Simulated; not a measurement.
A plane-wave DFT run (scalar-relativistic PAW potentials unless the input names others): input and command.

```yaml
crystal:
  lattice:
    - [3.7240759036, 0.0, 0.0]
    - [0.0, 3.7240759036, 0.0]
    - [0.0, 0.0, 3.2743987808]
  atoms:
    - { symbol: Ca, position: [0.0, 0.0, 0.5] }
    - { symbol: F, position: [0.0, 0.5, 0.0] }
    - { symbol: F, position: [0.5, 0.0, 0.0] }
basis:
  ecutwfc: 420
kpoints:
  mp_grid: { grid: [6, 6, 8] }
hamiltonian:
  xc: pbe
scf:
  occupations: { method: gaussian, width: 0.02 }
  mixing: { algorithm: broyden, beta: 1.0, ndim: 1, preconditioner: none }
  max_iter: 100
output:
  forces: true
  eigenvalues: true
  stress: true
```

```bash
dft run input.yaml --threads 1 --pin off --max-ram 1331MiB --backend cpu --events-out ev --progress --plain --runs-dir out
```

Abridged log:
```
Basis set: ecut = 420 eV, 907 PW (Γ), exchange–correlation on 50×50×48 points (8 copies of the dense FFT grid, shifted against one another)
Bands: 16, of which v1, the nominal top of the filled ones, is band 12 counted from 1 (11 counted from 0)
Symmetry: 16 space group operations
k-points: 50 of 288
SCF iter   1: F=—  HF=-3438.906879 eV  |F-HF|=—  |Δ(HF+E_count)|=         —  Δρ=1.37e-3  dr2=5.62e-4  ethr=1.77e-3  ⟨swp⟩=7.7  Hψ=5107  notcnv=0
SCF iter   2: F=—  HF=-3438.908652 eV  |F-HF|=—  |Δ(HF+E_count)|=   1.77e-3  Δρ=3.21e-3  dr2=3.50e-3  ethr=2.34e-6  ⟨swp⟩=2.2  Hψ=1985  notcnv=0  κ⁻¹=1.0e0(r=1)
SCF iter   3: F=—  HF=-3438.907656 eV  |F-HF|=—  |Δ(HF+E_count)|=   9.95e-4  Δρ=3.99e-4  dr2=1.01e-4  ethr=2.34e-6  ⟨swp⟩=2.0  Hψ=1550  notcnv=0  κ⁻¹=1.0e0(r=1)
SCF iter   4: F=—  HF=-3438.907622 eV  |F-HF|=—  |Δ(HF+E_count)|=   3.44e-5  Δρ=1.26e-4  dr2=4.73e-6  ethr=4.22e-7  ⟨swp⟩=2.0  Hψ=1401  notcnv=0  κ⁻¹=1.0e0(r=1)
SCF iter   5: F=—  HF=-3438.907621 eV  |F-HF|=—  |Δ(HF+E_count)|=   1.36e-6  Δρ=1.60e-4  dr2=6.55e-6  ethr=1.97e-8  ⟨swp⟩=2.0  Hψ=1400  notcnv=0  κ⁻¹=1.0e0(r=1)
SCF iter   6: F=—  HF=-3438.907620 eV  |F-HF|=—  |Δ(HF+E_count)|=   9.71e-7  Δρ=1.05e-4  dr2=3.63e-6  ethr=1.97e-8  ⟨swp⟩=2.0  Hψ=1350  notcnv=0  κ⁻¹=1.0e0(r=1)
SCF iter   7: F=—  HF=-3438.907619 eV  |F-HF|=—  |Δ(HF+E_count)|=   1.00e-6  Δρ=2.51e-5  dr2=2.40e-7  ethr=1.51e-8  ⟨swp⟩=2.1  Hψ=1307  notcnv=0  κ⁻¹=1.0e0(r=1)
SCF iter   8: F=-3438.907618 eV  HF=-3438.907619 eV  |F-HF|=7.82e-8  |Δ(HF+E_count)|=   8.99e-8  Δρ=1.87e-5  dr2=8.96e-8  ethr=4.17e-10  ⟨swp⟩=5.0  Hψ=3586  notcnv=0
SCF 1 converged in 8 iterations: F = -3438.907618 eV  dr2 = 8.96e-8
SCF converged after 8 iterations
Stability not checked: this state was not tested for a lower state beside it, because the mixer in use, unlike msr1, does not test its closes by its own steps (another_mixer; see scf.mixing.algorithm and scf.lower_state_search)
Free energy (F): -3438.907618 eV
Harris-Foulkes:  -3438.907619 eV  (|F-HF|=7.82e-8)
Internal energy: -3438.907618 eV  (E = F + TS)
E sigma→0 (E₀):  -3438.907618 eV
Fermi energy:    5.726992 eV
--- Forces (eV/Å), atoms counted from 1 ---
  atom   1  Ca     0.00000000     0.00000000     0.00000000
  atom   2  F      0.00000000     0.00000000     0.00000000
  atom   3  F      0.00000000     0.00000000     0.00000000
--- Stress (GPa, compression-positive) ---
        0.678168       0.000000       0.000000
        0.000000       0.678168       0.000000
        0.000000       0.000000     -15.534126
  P = ⅓ Tr σ = -4.7259 GPa (-47.259 kbar)
```

One setting here is unusual or wrong in general: mixing far too strong (scf.mixing: not typed → {"algorithm": "broyden", "beta": 1.0, "ndim": 1, "preconditioner": "none"}). For this cell it did little harm to the result: the run converged in 8 SCF iterations (reference: 7) with an energy at zero smearing within 0.01 meV/atom of the reference's, pressure -4.73 GPa, largest force 0.000 eV/Å, gap on the mesh 4.67 eV. A reference run from the same start on usual settings converged with pressure -4.73 GPa, largest force 0.000 eV/Å, gap on the mesh 4.67 eV.

Run times: of two timed runs behind this (inputs of 3 atoms), the shorter needed 6.5 s of wall time and the longer 9 s, on one thread (processor not recorded). Among them: PBE single point, 9 s. The program was a development build.
